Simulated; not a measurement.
# ZrSnTe (P4/nmm): relaxation of cell and atoms with PBEsol

Aim: the relaxation of cell and atoms of ZrSnTe with PBEsol.

Program: an electronic-structure code. These are calculated values, not measurements. Logs are shortened: lines on timing, memory, paths and dates and some standing lists are left out, and cuts for length are marked.

## (1) The structure

The structure is tetragonal, space group P4/nmm (No. 129). Conventional cell: a = 4.097 Å, b = 4.097 Å, c = 8.786 Å, α = 90.00°, β = 90.00°, γ = 90.00°. Te (site symmetry 4mm) is surrounded by 5 Zr at 3.07 to 3.13 Å. Around Sn (site symmetry -4m2) lie 4 Sn at 2.90 Å and 4 Zr at 3.09 Å. Zr (site symmetry 4mm) has 5 Te at 3.07 to 3.13 Å and 4 Sn at 3.09 Å as nearest neighbours.

The cell comes from a database or a generator and needn't be the stable form of this composition.

## (2) Relaxation of cell and atoms, PBEsol

input.yaml

```yaml
crystal:
  lattice:
    - [4.09707926, 0.0, 0.0]
    - [0.0, 4.09707926, 0.0]
    - [0.0, 0.0, 8.78583658]
  atoms:
    - { symbol: Te, position: [0.0, 0.5, 0.38058654] }
    - { symbol: Te, position: [0.5, 0.0, 0.61941346] }
    - { symbol: Sn, position: [0.5, 0.5, 0.0] }
    - { symbol: Sn, position: [0.0, 0.0, 0.0] }
    - { symbol: Zr, position: [0.0, 0.5, 0.73643463] }
    - { symbol: Zr, position: [0.5, 0.0, 0.26356537] }
hamiltonian:
  xc: pbesol
  pseudopotentials: { kind: paw }
kpoints:
  mp_grid: { grid: [7, 7, 3] }
scf:
  occupations: { method: fermi_dirac, width: 0.05 }
output:
  forces: true
  stress: true
  eigenvalues: true
relax:
  f_tol: 0.01
  max_steps: 40
  cell: { stress_tol: 0.05 }
```

Potentials or basis: built-in PAW.

Started as:

```
> dft run input.yaml --threads 2 --pin off --max-ram 5632MiB --backend cpu --events-out ev --progress --plain --runs-dir out
```

Log:

```text
Warning: RAYON_NUM_THREADS=2 ignored (pool sized by the plan → 2); use --threads N
Engine: dft, aarch64-unknown-linux-gnu
Pseudopotentials: kind: paw
Pseudopotential: Te, paw, valence charge 16, recommended cutoff 420 eV (normal), Te.paw
Pseudopotential: Sn, paw, valence charge 14, recommended cutoff 420 eV (normal), Sn.paw
Pseudopotential: Zr, paw, valence charge 12, recommended cutoff 420 eV (normal), Zr.paw
Functional definition: PBEsol
  exchange = pbesol_x
  correlation = pbesol_c
Crystal: 6 atoms, lattice volume = 147.480 Å³
Basis set: ecut = 420 eV, 2901 PW (Γ), exchange–correlation on 60×60×120 points (8 copies of the dense FFT grid, shifted against one another)
Bands: 51, of which v1, the nominal top of the filled ones, is band 42 counted from 1 (41 counted from 0)
Symmetry: 16 space group operations
Space group: P4/nmm (ITA 129), of the structure as read, at distance tolerance 5.3e-5 Å
k-points: 20 of 147
Non-local potential: Te, projectors of the file, l = 0: 2, l = 1: 2, l = 2: 2, l = 3: 2
Non-local potential: Sn, projectors of the file, l = 0: 2, l = 1: 2, l = 2: 2, l = 3: 2
Non-local potential: Zr, projectors of the file, l = 0: 3, l = 1: 2, l = 2: 2, l = 3: 2
PAW form: soft (Blöchl's): semilocal exchange-correlation on the pseudo side does not see the compensation charge
PAW frozen core: Te, regenerated for the run's functional, and the local potential with it (the file was generated under x = pbe(κ = 0.804, μ = 0.2195149727645171), c = pbe(β = 0.06672455060314922))
PAW frozen core: Sn, regenerated for the run's functional, and the local potential with it (the file was generated under x = pbe(κ = 0.804, μ = 0.2195149727645171), c = pbe(β = 0.06672455060314922))
PAW frozen core: Zr, regenerated for the run's functional, and the local potential with it (the file was generated under x = pbe(κ = 0.804, μ = 0.2195149727645171), c = pbe(β = 0.06672455060314922))
PAW one-centre angular grid: Te, 590 points (default); XC on 64 Gauss nodes
PAW one-centre angular grid: Sn, 590 points (default); XC on 64 Gauss nodes
PAW one-centre angular grid: Zr, 590 points (default); XC on 64 Gauss nodes
Initial density: superposition of atomic densities (neutral atoms: chi_scale 0, normalization atom), corrected by the library's trained network
Initial wavefunctions: pseudopotential atomic-orbital guess
Functional: x = pbesol(κ = 0.804, μ = 0.12345679012345678), c = pbesol(β = 0.046)
SCF iter   1: F=—  HF=-33964.380421 eV  |F-HF|=—  |Δ(HF+E_count)|=         —  Δρ=3.80e-3  dr2=2.19e-2  ethr=1.77e-3  ⟨swp⟩=7.7  Hψ=4336  notcnv=0
preconditioner: auto → Kerker (q_TF=auto, 2.484 Å⁻¹)  [metal: Δε(μ)=0.077 eV  Ē_g=6.727 eV  σ=0.050 eV  W_gap=0.37  n_scr=38 (ndim 8)  ℏωp=16.2 eV  f_vac=0.000  D(μ)=1.16/eV (n_scr^D=2)]
SCF iter   2: F=—  HF=-33964.377658 eV  |F-HF|=—  |Δ(HF+E_count)|=   2.76e-3  Δρ=2.08e-3  dr2=9.25e-3  ethr=2.61e-5  ⟨swp⟩=2.4  Hψ=1822  notcnv=0  defer=3
SCF iter   3: F=—  HF=-33964.377327 eV  |F-HF|=—  |Δ(HF+E_count)|=   3.31e-4  Δρ=5.15e-4  dr2=1.61e-3  ethr=1.10e-5  ⟨swp⟩=2.7  Hψ=1477  notcnv=0  defer=3
SCF iter   4: F=—  HF=-33964.377131 eV  |F-HF|=—  |Δ(HF+E_count)|=   1.96e-4  Δρ=1.57e-4  dr2=1.16e-4  ethr=1.92e-6  ⟨swp⟩=2.0  Hψ=1166  notcnv=0  defer=3
SCF iter   5: F=—  HF=-33964.377122 eV  |F-HF|=—  |Δ(HF+E_count)|=   8.93e-6  Δρ=5.02e-5  dr2=1.19e-5  ethr=1.38e-7  ⟨swp⟩=2.0  Hψ=1214  notcnv=0  defer=3
SCF iter   6: F=—  HF=-33964.377125 eV  |F-HF|=—  |Δ(HF+E_count)|=   3.26e-6  Δρ=1.82e-5  dr2=8.08e-7  ethr=1.41e-8  ⟨swp⟩=2.2  Hψ=1523  notcnv=0  defer=3
SCF iter   7: F=—  HF=-33964.377125 eV  |F-HF|=—  |Δ(HF+E_count)|=   6.16e-8  Δρ=6.45e-6  dr2=1.18e-7  ethr=9.62e-10  ⟨swp⟩=2.7  Hψ=1803  notcnv=0  defer=3
SCF iter   8: F=-33964.377125 eV  HF=-33964.377125 eV  |F-HF|=1.52e-9  |Δ(HF+E_count)|=   4.07e-9  Δρ=1.49e-6  dr2=5.72e-9  ethr=1.19e-10  ⟨swp⟩=8.4  Hψ=3962  notcnv=0
SCF 1 converged in 8 iterations: F = -33964.377125 eV  dr2 = 5.72e-9
relax step   1: F+E_penalty+E_count = -33964.37712499 eV  Δ(F+E_penalty+E_count) = +0.000e0 eV  max|allowed force component| = 5.006e-2 eV/Å  Δτ_max = 0.0000 Å  P = -3.251 GPa  Ω = 147.480 Å³  (8 SCF iters, dr2 threshold 1.00e-7 eV, accepted)
Crystal: 6 atoms, lattice volume = 135.505 Å³
Basis set: ecut = 420 eV, 2661 PW (Γ), exchange–correlation on 60×60×120 points (8 copies of the dense FFT grid, shifted against one another)
Initial density: handed on by an earlier stage of this run
Initial wavefunctions: those handed on with the density
iter 1 solved again at ethr=2.87e-4 eV; its pass at ethr=3.10e-3 eV (dr2=2.41e-1 eV) is discarded
SCF iter   1: F=—  HF=-33964.401294 eV  |F-HF|=—  |Δ(HF+E_count)|=         —  Δρ=7.64e-3  dr2=2.42e-1  ethr=2.87e-4  ⟨swp⟩=1.6  Hψ=4824  notcnv=0
[... 40 lines left out ...]
SCF iter   2: F=—  HF=-33964.437508 eV  |F-HF|=—  |Δ(HF+E_count)|=   1.13e-5  Δρ=1.00e-4  dr2=6.46e-5  ethr=1.66e-7  ⟨swp⟩=1.0  Hψ=1020  notcnv=0
SCF iter   3: F=—  HF=-33964.437495 eV  |F-HF|=—  |Δ(HF+E_count)|=   1.33e-5  Δρ=2.30e-5  dr2=6.52e-6  ethr=7.69e-8  ⟨swp⟩=2.0  Hψ=1203  notcnv=0
SCF iter   4: F=—  HF=-33964.437494 eV  |F-HF|=—  |Δ(HF+E_count)|=   1.14e-6  Δρ=1.15e-5  dr2=5.49e-7  ethr=7.76e-9  ⟨swp⟩=2.0  Hψ=1219  notcnv=0
SCF iter   5: F=-33964.437494 eV  HF=-33964.437494 eV  |F-HF|=3.43e-8  |Δ(HF+E_count)|=   8.31e-8  Δρ=3.45e-6  dr2=4.60e-8  ethr=8.95e-11  ⟨swp⟩=4.8  Hψ=4617  notcnv=0
SCF 5 converged in 5 iterations: F = -33964.437494 eV  dr2 = 4.60e-8
relax step   5: F+E_penalty+E_count = -33964.43749386 eV  Δ(F+E_penalty+E_count) = -1.976e-4 eV  max|allowed force component| = 1.587e-3 eV/Å  Δτ_max = 0.0039 Å  P = +0.002 GPa  Ω = 141.935 Å³  energy of the carried Pulay correction = +1.143e-3 eV  (5 SCF iters, dr2 threshold 7.52e-8 eV, accepted)
Initial wavefunctions: pseudopotential atomic-orbital guess (no wavefunctions were taken with the density)
iter 1 solved again at ethr=8.96e-8 eV; its pass at ethr=3.10e-3 eV (dr2=7.53e-5 eV) is discarded
SCF iter   1: F=—  HF=-33964.436315 eV  |F-HF|=—  |Δ(HF+E_count)|=         —  Δρ=3.87e-5  dr2=3.43e-7  ethr=8.96e-8  ⟨swp⟩=4.0  Hψ=7454  notcnv=0
preconditioner: auto → Kerker (q_TF=auto, 2.500 Å⁻¹)  [metal: Δε(μ)=0.091 eV  Ē_g=6.936 eV  σ=0.050 eV  W_gap=0.43  n_scr=38 (ndim 8)  ℏωp=16.5 eV  f_vac=0.000  D(μ)=1.11/eV (n_scr^D=2)]
SCF iter   2: F=—  HF=-33964.436322 eV  |F-HF|=—  |Δ(HF+E_count)|=   6.97e-6  Δρ=1.95e-5  dr2=9.70e-8  ethr=4.08e-10  ⟨swp⟩=2.1  Hψ=1830  notcnv=0
SCF iter   3: F=—  HF=-33964.436322 eV  |F-HF|=—  |Δ(HF+E_count)|=   8.38e-8  Δρ=4.64e-6  dr2=1.45e-8  ethr=1.15e-10  ⟨swp⟩=2.0  Hψ=1801  notcnv=0
SCF iter   4: F=—  HF=-33964.436322 eV  |F-HF|=—  |Δ(HF+E_count)|=   2.65e-9  Δρ=6.62e-7  dr2=2.24e-9  ethr=1.72e-11  ⟨swp⟩=2.0  Hψ=1245  notcnv=0
SCF iter   5: F=—  HF=-33964.436322 eV  |F-HF|=—  |Δ(HF+E_count)|=  3.06e-10  Δρ=2.50e-7  dr2=5.59e-10  ethr=2.67e-12  ⟨swp⟩=1.5  Hψ=1035  notcnv=0
SCF iter   6: F=-33964.436322 eV  HF=-33964.436322 eV  |F-HF|=3.64e-11  |Δ(HF+E_count)|=  6.55e-11  Δρ=6.76e-8  dr2=2.59e-11  ethr=1.00e-12  ⟨swp⟩=5.2  Hψ=4160  notcnv=0
SCF 6 converged in 6 iterations: F = -33964.436322 eV  dr2 = 2.59e-11
relax step   6: F+E_penalty+E_count = -33964.43632159 eV  Δ(F+E_penalty+E_count) = +1.172e-3 eV  max|allowed force component| = 1.577e-3 eV/Å  Δτ_max = 0.0000 Å  P = +0.003 GPa  Ω = 141.935 Å³  stress off target by 3.93e-3 GPa  SCF on the basis re-selected at this cell (its energy is not comparable with the rows above)  (6 SCF iters)
basis re-selected at this cell: Δ(F+E_penalty+E_count) = +1.172e-3 eV, ΔP = +0.001 GPa vs the last step (what re-selecting the basis moved, of the pressure what is left beyond the Pulay correction that the steps carried, after the strain that the cell walked since its last selection, with what the two solves' SCF thresholds leave and, on support functions, any second-order correction that the steps lacked; it is no measure of the basis error at this ecutwfc). This SCF's stress stands 3.93e-3 GPa from its target on what of the cell is left free (relax.cell.stress_tol is 5.00e-2 GPa) and its largest allowed force component is 1.58e-3 eV/Å (relax.f_tol is 1.00e-2 eV/Å): within both
SCF converged after 6 iterations
Free energy (F): -33964.436322 eV
Harris-Foulkes:  -33964.436322 eV  (|F-HF|=3.64e-11)
Internal energy: -33964.427113 eV  (E = F + TS)
E sigma→0 (E₀):  -33964.431717 eV
Entropy (-TS):   -0.009209 eV (-1.535 meV/atom)
Fermi energy:    13.886693 eV
--- Per-component energies (eV) ---
  E_band       = -679.834039
  E_kinetic    = 1409.682787
  E_local      = -4697.727170  (includes V_loc(G=0)·N_el)
  E_nonlocal   = -511.565493
  E_hartree    = 2775.507998
  E_xc         = -1330.069384
  E_vxc        = -788.719675  (∫ρ·V_xc dr)
  E_paw        = -23105.738582  (= ΣΔE_a)
  E_vpaw       = -1642.519965  (= ΣTr[D̂ρ^β])
  E_aug_tail   = -0.000342  (compensation charges beyond the density's cutoff)
  E_ewald      = -8506.167676
  E_core_change = 1.650751  (= ΣΔE_core)
  E_smearing   = -0.009209  (= −TS)
  E_closure    = 0.000000  (closes the sum)
  Σ components = -33964.436322   (vs F -33964.436322, Δ=0.00e0)
--- Forces (eV/Å), atoms counted from 1 ---
  atom   1  Te     0.00000000    -0.00000000     0.00157743
  atom   2  Te    -0.00000000     0.00000000    -0.00157743
  atom   3  Sn    -0.00000000    -0.00000000     0.00000000
  atom   4  Sn     0.00000000     0.00000000    -0.00000000
  atom   5  Zr    -0.00000000     0.00000000    -0.00125706
  atom   6  Zr     0.00000000    -0.00000000     0.00125706
  max |Σ_I F_I| component: 4.34e-19 eV/Å
--- Stress (GPa, compression-positive) ---
        0.002066       0.000000      -0.000000
        0.000000       0.002066      -0.000000
       -0.000000      -0.000000       0.003931
  P = ⅓ Tr σ = 0.0027 GPa (0.027 kbar)
--- Band table (eV; the first three rows and the last of 20) ---
  k-point 0: bands = ["-35.7318", "-35.7315", "-23.4084", "-23.3968", "-23.3950", "-23.3885", "-23.3861", "-23.3861", "-23.3828", "-23.3750", "-23.3745", "-23.3745", "-13.8072", "-13.8072", "-13.8066", "-13.8066", "-13.7644", "-13.7450", "-8.0750", "-7.8372", "-7.6753", "-7.5958", "-7.5958", "-7.3889", "-7.3889", "-7.3716", "-7.3134", "-7.1507", "0.6084", "2.3964", "2.9820", "9.1393", "9.2560", "10.5026", "10.5026", "10.5218", "11.2971", "11.2971", "11.9488", "12.7700", "12.7700", "13.4402", "13.9658", "14.0088", "14.5036", "14.5884", "14.7404", "14.7404", "16.4619", "17.1354", "17.1354"]
  k-point 1: bands = ["-35.7318", "-35.7316", "-23.4084", "-23.3968", "-23.3950", "-23.3885", "-23.3861", "-23.3861", "-23.3828", "-23.3750", "-23.3745", "-23.3745", "-13.8085", "-13.8085", "-13.8052", "-13.8052", "-13.7617", "-13.7477", "-8.0750", "-7.8372", "-7.6753", "-7.5958", "-7.5958", "-7.3889", "-7.3889", "-7.3716", "-7.3134", "-7.1507", "0.6772", "2.0725", "3.2796", "8.3491", "10.5158", "10.5158", "10.5625", "10.6124", "11.2478", "11.2478", "11.7901", "12.3483", "12.7990", "12.7990", "14.2877", "14.2923", "14.5043", "14.5874", "14.9511", "14.9511", "16.2603", "16.7383", "16.7383"]
  k-point 2: bands = ["-35.7314", "-35.7311", "-23.4086", "-23.3985", "-23.3942", "-23.3883", "-23.3855", "-23.3847", "-23.3822", "-23.3757", "-23.3746", "-23.3746", "-13.8191", "-13.8188", "-13.8054", "-13.8048", "-13.7622", "-13.7449", "-8.0343", "-7.8111", "-7.6546", "-7.5868", "-7.5856", "-7.4006", "-7.3993", "-7.3910", "-7.3285", "-7.2024", "0.7616", "2.4476", "3.1467", "8.7289", "9.1459", "9.2704", "10.5305", "10.6584", "11.3585", "11.4479", "12.1293", "12.2917", "12.7567", "13.4188", "14.1887", "14.2970", "14.4358", "14.7282", "14.7804", "15.5526", "16.6996", "16.8836", "17.1584"]
  k-point 19: bands = ["-35.7274", "-35.7274", "-23.4047", "-23.4041", "-23.3885", "-23.3875", "-23.3863", "-23.3862", "-23.3771", "-23.3766", "-23.3742", "-23.3740", "-13.8566", "-13.8562", "-13.8535", "-13.8530", "-13.7428", "-13.7422", "-7.8407", "-7.8044", "-7.6229", "-7.6130", "-7.5770", "-7.5537", "-7.3807", "-7.3702", "-7.3144", "-7.2877", "2.2362", "2.3534", "6.0586", "6.8002", "8.0323", "8.2706", "8.7030", "9.1122", "10.3687", "10.7817", "10.8487", "11.0549", "11.7042", "11.8072", "15.2795", "15.3503", "15.6076", "15.7303", "15.7458", "16.0938", "16.4288", "16.6928", "17.3606"]
--- Relaxed structure (5 steps of the walk, 4 accepted, 1 SCFs on fresh bases) ---
  F+E_penalty+E_count = -33964.43632159 eV   max|allowed force component| = 1.577e-3 eV/Å   (the final SCF, on the basis selected at the relaxed cell)
  cell:  # Å, volume = 141.9348 Å³
    - [4.043622204164825, -1.2134659752589566e-34, -1.4934958905832998e-33]
    - [-7.934200607462407e-34, 4.043622204164825, 7.467482924670502e-35]
    - [-3.202674390701987e-33, 1.6013379404355354e-34, 8.680558059777786]
  atoms:
    - { symbol: Te, position: [1.5669140715379146e-35, 0.49999999999999994, 0.3817186149384434] }
    - { symbol: Te, position: [0.49999999999999994, 0.0, 0.6182813850615567] }
    - { symbol: Sn, position: [0.49999999999999994, 0.49999999999999994, -8.2268938392173e-21] }
    - { symbol: Sn, position: [4.504874551710574e-35, -3.318067199981404e-57, -8.226893839216071e-21] }
    - { symbol: Zr, position: [-4.3090117016018936e-35, 0.49999999999999994, 0.735544585966138] }
    - { symbol: Zr, position: [0.49999999999999994, 0.0, 0.26445541403386214] }
```

Run time: 41 s. Hardware: 2 threads of Arm Neoverse V1, shared host; peak memory 0.52 GiB.

Results:

```yaml
Free_energy: -33964.4363 eV
Relaxed_volume: 23.66 Å³/atom
Relaxed_cell: a = 4.044 Å, b = 4.044 Å, c = 8.681 Å, α = 90.00°, β = 90.00°, γ = 90.00°
Space_group_after_relaxing_to_0.05_Å: P4/nmm (No. 129)
Energy_gained_by_relaxing: 9.9 meV/atom
Ionic_steps: 5
Pressure_after_relaxing: 0.0 GPa
Band_gap_on_the_k_mesh: 0.09 eV, indirect (least direct gap 0.37 eV)
```

The path:
| step | energy change (eV) | largest force (eV/Å) | volume (Å³) |
| --- | --- | --- | --- |
| 1 | 0.0000 | 0.0501 | 147.48 |
| 2 | -0.0597 | 0.0151 | 142.39 |
| 3 | -0.0602 | 0.0347 | 141.87 |
| 4 | -0.0604 | 0.0016 | 141.93 |
| 5 | -0.0592 | 0.0016 | 141.93 |

Final structure:
```
Te Sn Zr
1.0
     4.04362    0.00000    0.00000
     0.00000    4.04362    0.00000
     0.00000    0.00000    8.68056
Te Sn Zr
2 2 2
Direct
  0.00000 0.50000 0.38172
  0.50000 0.00000 0.61828
  0.50000 0.50000 0.00000
  0.00000 0.00000 0.00000
  0.00000 0.50000 0.73554
  0.50000 0.00000 0.26446
```

Caveat: odd divisions of the mesh miss points on the zone boundary, where band edges often lie, so the gap on the mesh can be too wide; the plane-wave basis is chosen anew once the cell has moved, so the energies of steps on either side of that aren't comparable; spin-orbit coupling is left out, which moves the levels of the heavy elements; the PAW data sets come from PBE, with cores solved anew for the run's functional, which leaves a small shift of forces and pressure. A k mesh can miss the band edges.

## (3) For comparison

An earlier run on the cell as given: functional PBEsol; potentials or basis built-in PAW; cutoff 420 eV (not typed: the program's choice for these potentials); k mesh 7 × 7 × 3; occupations fermi-dirac, width 0.05 eV; no spin polarisation.

* Pressure: -3.3 GPa
* Largest force: 0.050 eV/Å
* Band gap on the k mesh: 0.08 eV, indirect (least direct gap 0.40 eV)
